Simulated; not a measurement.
Computed with an electronic-structure code, DFT PBE, scalar-relativistic, plane waves, PAW.

Cutoff 420 eV; k points 6×6×4 on the computed 6-atom cell (Γ-centred); Gaussian smearing, width 0.02 eV; no spin polarisation.

```xyz
6
Lattice="4.6701 0.0223 -0.0152 -2.3158 4.0289 0.0169 -0.0212 0.0150 6.5551" Properties=species:S:1:pos:R:3 pbc="T T T"
Ba    0.1606    2.8208    1.6489
Ba    2.3373    1.4099    4.9837
F    -0.1707   -0.1265    3.3659
F     0.1000    0.0116   -0.1333
F     2.3719    1.3069    1.6163
F    -0.1433    2.7170    4.9097
```

Task: Is this geometry at equilibrium? Which atom feels the largest force?

Result: It isn't. Atom 6 (F) feels (0.47, 0.00, 0.02) eV/Å, 0.472 eV/Å in size.

Task: Give all forces and the stress.

Result:
```tsv
atom	Fx	Fy	Fz
Ba1	-0.039	-0.193	0.199
Ba2	-0.068	0.046	-0.144
F3	-0.187	-0.124	-0.338
F4	-0.176	-0.065	0.377
F5	-0.002	0.340	-0.118
F6	0.471	-0.004	0.024
```
Stress (GPa, compression positive):
```
-7.64 -1.02 -0.09
-1.02 -6.70 -0.06
-0.09 -0.06 -3.30
```

This form isn't the usual stable structure of the compound.

Timing: the PBE single point behind this (6 atoms in its input) took 31 s (wall time) on one thread (processor not recorded). The program was a development build.
